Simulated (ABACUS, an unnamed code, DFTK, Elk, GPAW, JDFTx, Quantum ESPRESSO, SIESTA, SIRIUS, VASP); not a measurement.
## One calculation of InP, 11 ways

```
CELL_PARAMETERS angstrom
0.00000 2.93050 2.93050
2.93050 0.00000 2.93050
2.93050 2.93050 0.00000
ATOMIC_POSITIONS crystal
In 0.00000 0.00000 0.00000
P 0.75000 0.75000 0.75000
```

Alike in all runs: task equation of state; functional PBE; k mesh 8 × 8 × 8; occupations fermi-dirac, width 0.05 eV; no spin polarisation; no spin-orbit coupling.

```
                                                                                   program and potentials  plane-wave cutoff (eV)         notes  equilibrium volume (Å³/atom)  bulk modulus (GPa)
                                                                   unnamed, unnamed-code PAW (earlier soft set)                     420             -                         26.46                59.7
                                                                      VASP, PBE PAW files In_d, P, 520 eV                     520             -                         26.45                59.7
SIESTA, files PseudoDojo sr-pbe-0.4.1-standard, DZP (energy shift 0.003 Ry; two zetas on semicore shells)                       -  atomic basis                         26.51                61.9
                                                                Quantum ESPRESSO, SSSP 1.3 efficiency PBE                     748             -                         26.49                59.7
                                                 ABACUS, PseudoDojo NC SR 0.4.1 PBE standard, plane waves                     966             -                         26.48                59.6
                                                                    Elk, all-electron APW+lo, large basis                       -             -                         26.46                59.7
                                                          unnamed, all-electron LAPW, scalar-relativistic                       -             -                         26.45                59.6
                                                               GPAW, GPAW PAW data sets (gpaw-data 1.2.1)                     600             -                         26.35                60.3
                                                            SIRIUS, all-electron FP-LAPW, apw+lo standard                       -             -                         26.44                59.3
                                                                    JDFTx, PseudoDojo-SR-PBE-0.5-standard                     952             -                         26.48                59.6
                                                             DFTK, PseudoDojo SR PBE 0.4.1 standard (PBE)                     952             -                         26.48                59.6
```

The equilibrium volume spans 26.35 (GPAW, GPAW PAW data sets (gpaw-data 1.2.1)) to 26.51 Å³/atom (SIESTA, files PseudoDojo sr-pbe-0.4.1-standard, DZP (energy shift 0.003 Ry; two zetas on semicore shells)), with all-electron results at 26.44 to 26.46. The bulk modulus spans 59.3 (SIRIUS, all-electron FP-LAPW, apw+lo standard) to 61.9 GPa (SIESTA, files PseudoDojo sr-pbe-0.4.1-standard, DZP (energy shift 0.003 Ry; two zetas on semicore shells)), with all-electron results at 59.3 to 59.7. Rows in atomic bases carry the error of their basis and grid, which can be large.

The functional is the same throughout but for its coding, so the spread measures potentials, basis and numerics; runs on potential files found faulty are left out.

The calculations agree closely on the PBE equation of state of InP, and the all-electron volumes lie within the range of the pseudopotential and PAW results. GPAW gives the smallest volume and a slightly stiffer lattice, as expected when bonds shorten. SIESTA breaks that pattern, combining the largest volume with the highest bulk modulus, 61.9 GPa. Plane-wave runs with closely related potentials give 59.6 GPa, so the extra stiffness probably reflects the limited flexibility of the atomic orbitals under strain.

The common result is nevertheless too large in volume and too soft compared with experiment. This is the familiar PBE error for III-V semiconductors: the gradient correction favours inhomogeneous densities and so weakens the polar covalent In–P bonds. The longer bonds in turn offer less resistance to compression. Because this bias is shared by all the runs, their close agreement supports the numerical reliability of the PBE result, not its accuracy for the real crystal.

Cost (inputs of 2 atoms): PBE equation of state in Quantum ESPRESSO, 3.6 min on one thread. The hosts were shared, so the times are rough. The unnamed code was a development build. The version of Quantum ESPRESSO was 7.5.
